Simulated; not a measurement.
Runs of the program on FeAgO2. Symmetry: R-3m, No. 166, trigonal system. The conventional cell has a = 3.039 Å, b = 3.039 Å, c = 18.590 Å, α = 90.00°, β = 90.00°, γ = 120.00°. Ag (site symmetry -3m) has 2 O at 2.07 Å as nearest neighbours. Around Fe (site symmetry -3m) lie 6 O at 2.04 Å. O (site symmetry 3m) is surrounded by 3 Fe at 2.04 Å and 1 Ag at 2.07 Å.

```tsv
task	level	cell	k mesh	smearing	points for each segment of the path	mesh quality	gap on the mesh (eV)	pressure (GPa)	moment (μB)	relaxed volume (Å³/atom)	largest force (eV/Å)
band structure	HSE03	as given	5 × 5 × 5	fermi-dirac 0.05 eV	4	coarse	(a)	1.0	5.00	-	0.26
relaxation of cell and atoms	RPBE+D3(BJ)	relaxed	10 × 10 × 10	fermi-dirac 0.05 eV	-	not flagged	-	0.0	1.02	10.40	-
relaxation of cell and atoms	RPBE+D4	relaxed	10 × 10 × 10	fermi-dirac 0.05 eV	-	not flagged	-	0.0	4.83	12.33	-
phonons	LDA	as given	7 × 7 × 7	fermi-dirac 0.05 eV	-	not flagged	none	-	3.81	-	-
band structure	LDA	as given	10 × 10 × 10	fermi-dirac 0.05 eV	14	not flagged	none	(d)	(b)	-	0.55
single point	PBE	as given	10 × 10 × 10	gaussian 0.03 eV	-	not flagged	none	4.2	4.80	-	0.06
relaxation of cell and atoms	LDA	relaxed	10 × 10 × 10	fermi-dirac 0.05 eV	-	not flagged	-	0.0	1.03	10.41	-
relaxation of cell and atoms	PBEsol+D4	relaxed	10 × 10 × 10	fermi-dirac 0.05 eV	-	not flagged	-	0.0	(c)	12.11	-
```

Alike in all rows: potentials or basis built-in PAW; spin collinear, ferromagnetic start; cutoff (eV) 420.

Estimate the missing entries.

(a) 1.93; (b) 3.61; (c) 4.30; (d) -13.8.

Caveats: some runs use coarse meshes; a cell with one magnetic atom can't hold antiferromagnetic order, which such compounds often take; the PAW data sets come from PBE, with cores solved anew for the run's functional, which leaves a small shift of forces and pressure (some runs); the plane-wave basis is chosen anew once the cell has moved, so the energies of steps on either side of that aren't comparable (some runs); semilocal functionals often make such compounds metallic where correlation or magnetic order opens a gap, which also shifts bond lengths (some runs); the volume moved by over 15 % (some runs); the volume moved by -16 % from the deposited cell, more than functionals usually miss (some runs); the magnetic or orbital state may not be the lowest (some runs).

A k mesh can miss the band edges, and the runs leave out spin-orbit coupling on Ag.

A gap of «none» marks a metal or a gap under the smearing width.

Timing: 8 timed runs behind this needed 8.6 s to 5.7 min of wall time each (median 49 s), on 2 threads of AMD EPYC 9R45 (Zen 5) or Intel Xeon 6975P-C (Granite Rapids). Among them: PBE single point (4 atoms), 8.6 s; LDA band structure (4 atoms), 19 s; LDA cell relaxation (4 atoms), 38 s; RPBE+D3(BJ) cell relaxation (4 atoms), 59 s; LDA phonon run, 2.6 min; HSE03 band structure (4 atoms), 5.7 min. Launch command: `dft run input.yaml --threads 2 --pin off --max-ram 5632MiB --backend cpu --events-out ev --progress --plain --runs-dir out`. Each time covers all that its run computed. The hosts were shared with other jobs. The program was a development build.
